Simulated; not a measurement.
## AgI under strains and displacements

Method: DFT PBEsol, scalar-relativistic, plane waves, PAW.

Plane waves to 420 eV, a k mesh through Γ of 8×8×8 on the computed 2-atom cell and Gaussian smearing (0.02 eV); no spin polarisation.

Reference cell:

```
CELL_PARAMETERS angstrom
0.00000 3.23650 3.23650
3.23650 0.00000 3.23650
3.23650 3.23650 0.00000
ATOMIC_POSITIONS crystal
Ag 0.00000 0.00000 0.00000
I 0.75000 0.75000 0.75000
```

Each variant moves atoms of this cell by the vectors given, if any (Å), and then applies a symmetric strain (tensor components, Cartesian axes). The reference cell isn't relaxed at this level. Energies are per atom at zero smearing, counted from the lowest variant. Pressure is positive in compression.

1. strain (xx yy zz yz xz xy, %) -0.28 -0.28 -0.28 0.00 0.00 0.00
2. no strain; moves: I2 (-0.184, 0.032, 0.126)
3. strain (xx yy zz yz xz xy, %) -0.71 -0.71 -0.71 0.00 0.00 0.00
4. strain (xx yy zz yz xz xy, %) 1.95 1.95 1.95 0.00 0.00 0.00
5. strain (xx yy zz yz xz xy, %) -0.57 -0.57 -0.57 0.00 0.00 0.00
6. strain (xx yy zz yz xz xy, %) -0.09 -0.11 -0.12 -0.21 0.07 -0.50; moves: Ag1 (-0.018, -0.018, 0.016); I2 (0.018, 0.018, -0.016)

```csv
variant,ΔE (meV/atom),P (GPa),largest force (eV/Å),gap on mesh (eV),space group
1,0.0,-0.08,0.00,1.20,F-43m
2,27.4,0.27,0.53,1.18,P1
3,0.4,0.38,0.00,1.20,F-43m
4,15.5,-1.95,0.00,1.21,F-43m
5,0.1,0.23,0.00,1.20,F-43m
6,2.1,-0.21,0.12,1.17,P1
```

Spin-orbit coupling is left out, which matters for the bands of heavy elements.

Time and hardware: 6 timed runs behind this (PBEsol single point; inputs of 2 atoms) took 8.4 to 82 s of wall time each (median 9.8 s), on one thread (processor not recorded). Launch command: `dft run input.yaml --threads 1 --pin off --max-ram 1331MiB --backend cpu --events-out ev --progress --plain --runs-dir out`. The program was a development build.
